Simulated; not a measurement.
Here is a calculation.

The input input.yaml:

```yaml
crystal:
  lattice:
    - [3.1840155185, 0.0, 0.0]
    - [-1.5920077592, 2.757438325, 0.0]
    - [0.0, 0.0, 28.3873198]
  atoms:
    - { symbol: Mo, position: [0.3333333333, 0.6666666667, 0.22816477] }
    - { symbol: Mo, position: [0.3333333333, 0.6666666667, 0.77183523] }
    - { symbol: Mo, position: [0.6666666667, 0.3333333333, 0.0] }
    - { symbol: S, position: [0.6666666667, 0.3333333333, 0.17349309] }
    - { symbol: S, position: [0.6666666667, 0.3333333333, 0.71718751] }
    - { symbol: S, position: [0.3333333333, 0.6666666667, 0.94533412] }
    - { symbol: S, position: [0.6666666667, 0.3333333333, 0.28281249] }
    - { symbol: S, position: [0.6666666667, 0.3333333333, 0.82650691] }
    - { symbol: S, position: [0.3333333333, 0.6666666667, 0.05466588] }
hamiltonian:
  xc: rpbe
  pseudopotentials: { kind: paw }
  dispersion: d3bj
kpoints:
  mp_grid: { grid: [10, 10, 1] }
scf:
  occupations: { method: fermi_dirac, width: 0.05 }
output:
  forces: true
  stress: true
  eigenvalues: true
relax:
  f_tol: 0.01
  max_steps: 40
  cell: { stress_tol: 0.05 }
```

Potentials or basis: built-in PAW.

The run is started by

```sh
$ dft run input.yaml --threads 4 --pin off --max-ram 11264MiB --backend cpu --events-out ev --progress --plain --runs-dir out
```

(1) Predict the relaxed volume.

(2) Predict the space group after relaxing (to 0.05 Å).

(3) Predict the relaxed cell.

(4) Predict the band gap on the k mesh.

## Answers

(1) 15.26 Å³/atom.

(2) P-6m2 (No. 187).

(3) a = 2.993 Å, b = 2.993 Å, c = 17.706 Å, α = 90.00°, β = 90.00°, γ = 120.00°.

(4) 0.41 eV, indirect (least direct gap 1.96 eV).

Caveat: the volume moved by over 15 %; the plane-wave basis is chosen anew once the cell has moved, so the energies of steps on either side of that aren't comparable; the PAW data sets come from PBE, with cores solved anew for the run's functional, which leaves a small shift of forces and pressure.

Run time: the RPBE+D3(BJ) cell relaxation behind this (9 atoms in its input) took 2.2 min (wall time) on 4 threads of Arm Neoverse V2, with a peak memory of 0.66 GiB. The host was shared with other jobs. The program was a development build.
